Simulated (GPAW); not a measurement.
Runs of GPAW 26.7.0 on As. Symmetry: R-3m, No. 166, trigonal system. The conventional cell has a = 3.762 Å, b = 3.762 Å, c = 10.542 Å, α = 90.00°, β = 90.00°, γ = 120.00°. Around As (site symmetry 3m) lie 3 As at 2.51 Å. 

| task | level | potentials or basis | cell | cutoff (eV) | maxiter | optimizer | fmax | max steps | target pressure | gap on the mesh (eV) | pressure (GPa) | largest force (eV/Å) |
| --- | --- | --- | --- | --- | --- | --- | --- | --- | --- | --- | --- | --- |
| relaxation of cell and atoms | PBEsol | PAW data sets generated in the run's folder for this functional, pw | relaxed to 30 GPa | 600 | 150 | BFGS | 0.02 eV/Å | 60 | 30 GPa | none | 30.0 | - |
| relaxation of cell and atoms | PBEsol | PAW data sets generated in the run's folder for this functional, pw | relaxed | 600 | 150 | BFGS | 0.02 eV/Å | 60 | - | 0.34 | 0.0 | 0.01 |
| relaxation of cell and atoms | PBEsol | PAW data sets generated in the run's folder for this functional, pw | relaxed to 10 GPa | 600 | 150 | BFGS | 0.02 eV/Å | 60 | 10 GPa | none | 10.0 | - |
| relaxation of cell and atoms | PBEsol | PAW data sets generated in the run's folder for this functional, pw | relaxed to 5 GPa | 600 | 150 | BFGS | 0.02 eV/Å | 60 | 5 GPa | 0.26 | 5.0 | - |
| relaxation of cell and atoms | PBEsol | PAW data sets generated in the run's folder for this functional, pw | relaxed to 2 GPa | 600 | 150 | BFGS | 0.02 eV/Å | 60 | 2 GPa | (b) | 2.0 | - |
| relaxation of cell and atoms | PBEsol | PAW data sets generated in the run's folder for this functional, pw | relaxed to 20 GPa | 600 | 150 | BFGS | 0.02 eV/Å | 60 | 20 GPa | none | 20.2 | - |
| single point | LDA | the program's PAW data sets (release 1.2.1) made for this functional, pw | as given | 450 | 120 | - | - | - | - | none | (a) | 0.28 |

Alike in all rows: no spin polarisation; k mesh 7 × 7 × 7; smearing fermi-dirac 0.05 eV.

Task: Fill in the values left out.

Result: (a) -1.2; (b) 0.39.

Caveats: the real-space grid changes only in steps as the cell moves (some runs); an odd mesh through Γ misses points on the zone boundary, where band edges often lie (some runs); the cutoff is short for stress and forces, so pressures can be off by a GPa or more (some runs).

A k mesh can miss the band edges, and the runs leave out spin-orbit coupling on As.

A gap of «none» marks a metal or a gap under the smearing width.

Runs at the PBE level aren't shown here.

Wall times with 2 atoms in the input: LDA single point, 11 s on one thread of Arm Neoverse V1; PBEsol cell relaxation (6 runs), 1.9 to 2.8 min each on one thread of Arm Neoverse V2. Each time covers all that its run computed. The hosts were shared with other jobs, which can slow a run.
